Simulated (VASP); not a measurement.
Wanted: the native input for a VASP 6.6.1 run.

* Task: relaxation of cell and atoms
* Functional: PBE
* Potentials or basis: VASP PAW PBE potentials, release 64 (Zr_sv, Si)
* Cutoff: 600 eV
* k mesh: 6 × 6 × 6
* Occupations: gaussian, width 0.1 eV
* Spin: no spin polarisation
* Dipole correction: no
* Further INCAR settings: ALGO = Normal; EDIFF = 1e-07; IBRION = 2; EDIFFG = -0.05; NSW = 80; ISIF = 3

The structure of ZrSi lies in POSCAR:

```
ZrSi
1.0
    0.0000000000      2.5709067226      2.5709067226
    2.5709067226      0.0000000000      2.5709067226
    2.5709067226      2.5709067226      0.0000000000
Zr Si
1 1
Direct
    0.0000000000      0.0000000000      0.0000000000
    0.5000000000      0.5000000000      0.5000000000
```

The cell comes from a database or a generator and needn't be the stable form of this composition.

The cell isn't the ideal one: C -> Si on all its sites, in the parent's cell.

One way to write it, as run:

INCAR

```
ALGO = Normal ; EDIFF = 1E-7
EDIFFG = -0.05 ; ENCUT = 600
GGA = PE ; IBRION = 2
ISIF = 3 ; ISMEAR = 0
LASPH = True ; LCHARG = False
LREAL = False ; LWAVE = False
NELM = 100 ; NSW = 80
PREC = Accurate ; SIGMA = 0.1
```

KPOINTS

```
k-points
0
Gamma
  6 6 6
```

Potentials or basis: VASP PAW PBE potentials, release 64 (Zr_sv, Si).

Command:

```sh
$ cat potpaw_PBE.64/Zr_sv/POTCAR potpaw_PBE.64/Si/POTCAR > POTCAR
$ mpirun -np 1 vasp_std > vasp.out
```

It gave:

```json
{"Relaxed volume": "19.65 Å³/atom", "Relaxed cell": "a = 3.816 Å, b = 3.816 Å, c = 3.816 Å, α = 60.00°, β = 60.00°, γ = 60.00°", "Space group after relaxing (to 0.05 Å)": "Fm-3m (No. 225)", "Energy gained by relaxing": "157.5 meV/atom", "Ionic steps": "4", "Pressure after relaxing": "-0.1 GPa", "Band gap on the k mesh": "none (metal or under the smearing width)"}
```

Caveat: the volume moved by over 15 % at a fixed basis, so the end points are rough.

Run time: 19 s on 1 thread of Intel(R) Xeon(R) 6975P-C (Granite Rapids), with other jobs on the host, peak memory 0.17 GiB.
